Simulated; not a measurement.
## Structures of CuTe: which is lowest?

Plane-wave DFT with scalar-relativistic PAW potentials, cutoff 420 eV, Γ-centred meshes chosen by cell and gap, Gaussian smearing with energies taken to zero width. Every cell was relaxed (cell and atoms) in a run of its own, within the symmetry of its start. Functional: PBE.

Relaxed structures (starts from databases or built by putting these elements on another compound's sites):
A. P6_3mc, 4 atoms in the computed cell, a = 4.056 Å, c = 7.160 Å; sites (symmetry × multiplicity) Cu 3m. × 2, Te 3m. × 2; start: built
B. Pmmn, 4 atoms in the computed cell, a = 3.316 Å, b = 3.987 Å, c = 7.748 Å; sites (symmetry × multiplicity) Cu mm2 × 2, Te mm2 × 2; start: database
C. P-6m2, 2 atoms in the computed cell, a = 4.045 Å, c = 3.162 Å; sites (symmetry × multiplicity) Cu -6m2 × 1, Te -6m2 × 1; start: built
D. F-43m, 2 atoms in the computed cell, a = 5.896 Å; sites (symmetry × multiplicity) Cu -43m × 4, Te -43m × 4; start: built

Q: Rank them by energy. Could pressure change the order?

A:
```csv
structure,group,E − E(lowest) (meV/atom),V (Å³/atom),gap on mesh (eV)
B,Pmmn,0.0,25.61,0.00
D,F-43m,41,25.62,0.00
A,P6_3mc,55,25.51,0.00
C,P-6m2,251,22.41,0.00
```

B is lowest, 41 meV/atom under D. C is denser by 3.20 Å³/atom, so pressure favours it: ΔE/ΔV, with ΔE in eV and 1 eV/Å³ = 160.2 GPa, gives about 13 GPa for equal enthalpy if both cells were rigid, a rough figure since the two compress differently. Without a dispersion term the weakly bound lowest cell is too large, so ΔV and this pressure are artefacts in part: a slight pressure closes the gap between layers first. Other structures may lie lower than all of these, and vibrations aren't counted.

Spin-orbit coupling is left out, which matters for the bands of heavy elements.

Timing: 4 timed runs behind this (PBE cell relaxation; inputs of 2 to 4 atoms) took 50 s to 7.3 min of wall time each, on one thread of various Arm Neoverse and Intel Xeon processors. Launch command: `dft run input.yaml --threads 1 --pin off --max-ram 2560MiB --backend cpu --events-out ev --progress --plain --runs-dir out`. The hosts were shared, so the times are rough. The program was a development build.
